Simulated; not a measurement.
# TlCrS2: magnetic order and moments

One table from this session's results is given with a row withheld; the runs are named, their logs left out.

Program: an electronic-structure code. Level of theory: DFT PBEsol, scalar-relativistic, plane waves, PAW. These are calculated values, not measurements.

1 further run of the same task is left out (it didn't finish).

## The system as given

Symmetry: R3m, No. 160, trigonal system. Conventional cell: a = 3.538 Å, b = 3.538 Å, c = 21.920 Å, α = 90.00°, β = 90.00°, γ = 120.00°. Cr (site symmetry 3m) has 6 S at 2.39 Å as nearest neighbours. Tl (site symmetry 3m) is surrounded by 6 S at 3.16 Å and 6 Tl at 3.54 Å. Around S (site symmetry 3m) lie 3 Cr at 2.39 Å and 3 Tl at 3.16 Å.

Structure file:

```xyz
4
Lattice="1.7690 1.0213 7.3067 -1.7690 1.0213 7.3067 0.0000 -2.0427 7.3067" Properties=species:S:1:pos:R:3 pbc="T T T"
Cr    0.0000    0.0000    0.0000
Tl    0.0000    0.0000   18.2659
S     0.0000    0.0000   13.3712
S     0.0000    0.0000    8.5488
```

Source of the structure: the Crystallography Open Database. It is taken as it stands there.

The first run:

Contents of input.yaml:

```yaml
crystal:
  lattice:
    - [1.7690004593, 1.0213328914, 7.30667]
    - [-1.7690004593, 1.0213328914, 7.30667]
    - [0.0, -2.0426657827, 7.30667]
  atoms:
    - { symbol: Cr, position: [0.0, 0.0, 0.0], spin: 3.0 }
    - { symbol: Tl, position: [0.8333, 0.8333, 0.8333] }
    - { symbol: S, position: [0.61, 0.61, 0.61] }
    - { symbol: S, position: [0.39, 0.39, 0.39] }
basis:
  ecutwfc: 420
kpoints:
  mp_grid: { grid: [6, 6, 6] }
hamiltonian:
  xc: pbesol
scf:
  occupations: { method: gaussian, width: 0.1 }
output:
  forces: true
  stress: true
  eigenvalues: true
  populations: true
magnetization:
  spin_polarized: true
```

On the command line:

```
> dft run input.yaml --threads 1 --pin off --max-ram 2560MiB --backend cpu --events-out ev --progress --plain --runs-dir out
```

Among the steps run: Probe: one point at the start; The base run, for reference; Start: no spin polarisation; Start: ferromagnetic; Start: large parallel starting moments; Magnetic start: antiferromagnetic, doubled cell, propagation vector (0, 0, 1/2); Magnetic start: antiferromagnetic, doubled cell, propagation vector (0, 1/2, 1/2); Magnetic start: small parallel starting moments.

One of the session's tables, all rows but one given; the rest of the session is left out.

It belongs to the step «Which state is lowest». 

| start | energy above the lowest (meV/atom) | pressure (GPa) |
| --- | --- | --- |
| ferromagnetic | 0.00 | -0.2 |
| large parallel starting moments | 0.00 | -0.2 |
| small parallel starting moments | 0.00 | -0.2 |
| antiferromagnetic, doubled cell, propagation vector (0, 1/2, 1/2) | ? | ? |
| antiferromagnetic, doubled cell, propagation vector (0, 0, 1/2) | 5.38 | -0.6 |
| no spin | 248 | -6.0 |

Q: Estimate the row for antiferromagnetic, doubled cell, propagation vector (0, 1/2, 1/2) from the others.

As computed: energy above the lowest (meV/atom): 5.06; pressure (GPa): -0.6. In the column «energy above the lowest (meV/atom)» it lies between small parallel starting moments (0.00) and antiferromagnetic, doubled cell, propagation vector (0, 0, 1/2) (5.38).

Time and hardware: 8 of the runs behind this (PBEsol single point; inputs of 4 to 8 atoms) took 21 s to 7.9 min of wall time each (median 2.2 min), on one thread of Arm Neoverse V1. The hosts were shared with other jobs. The program was a development build.
